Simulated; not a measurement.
Here is a calculation.

File input.yaml:

```yaml
crystal:
  lattice:
    - [1.4575878671, 0.8415387474, 4.7306410783]
    - [-1.4575878671, 0.8415387474, 4.7306410783]
    - [0.0, -1.6830774949, 4.7306410783]
  atoms:
    - { symbol: Au, position: [0.491941, 0.494002, 0.519342] }
    - { symbol: Ag, position: [0.000898, -0.005814, 0.002426] }
hamiltonian:
  xc: pbesol
  pseudopotentials: { kind: paw }
kpoints:
  mp_grid: { grid: [11, 11, 11] }
scf:
  occupations: { method: fermi_dirac, width: 0.05 }
output:
  forces: true
  stress: true
  eigenvalues: true
```

Potentials or basis: built-in PAW.

Launch:

```sh
$ dft run input.yaml --threads 2 --pin off --max-ram 5632MiB --backend cpu --events-out ev --progress --plain --runs-dir out
```

Predict the pressure.

-4.6 GPa.

Predict the largest force.

0.228 eV/Å.

Estimate the band gap on the k mesh.

none (metal or under the smearing width).

Forces on the atoms (eV/Å):
```
Au   0.014  0.040 -0.224
Ag  -0.014 -0.040  0.224
```

Caveat: the PAW data sets come from PBE, with cores solved anew for the run's functional, which leaves a small shift of forces and pressure. The run has no spin-orbit coupling, so splittings on Au are missing.
